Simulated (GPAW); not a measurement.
The system is Si.

```
CELL_PARAMETERS angstrom
0.00000 2.72185 2.72185
2.72185 0.00000 2.72185
2.72185 2.72185 0.00000
ATOMIC_POSITIONS crystal
Si 0.00000 0.00000 0.00000
Si 0.25000 0.25000 0.25000
```

Base run:

| Quantity | Value |
| --- | --- |
| Program | GPAW 26.7.0 |
| Functional | M06-L |
| Potentials or basis | GPAW PAW data sets (gpaw-data 1.2.1) |
| Cutoff | 600 eV |
| Basis | pw |
| k mesh | 8 × 8 × 8 |
| Occupations | fermi-dirac, width 0.05 eV |
| Spin | no spin polarisation |

Its results: band gap on the k mesh 0.86 eV, indirect (least direct gap 2.79 eV).

After a change of settings the same cell gave: band gap on the k mesh 0.58 eV, indirect (least direct gap 2.55 eV). Which change was it?
A. functional from M06-L to optPBE-vdW
B. functional from M06-L to C09-vdW
C. functional from M06-L to mBEEF; band points from 80 to 60

B.

Not every run made on this cell is shown here.

Timing: 7 timed runs behind this (inputs of 2 atoms) needed 15 to 98 s of wall time each (median 29 s), on one thread of various AMD EPYC, Arm Neoverse and Intel Xeon processors. The hosts were shared, so the times are rough.
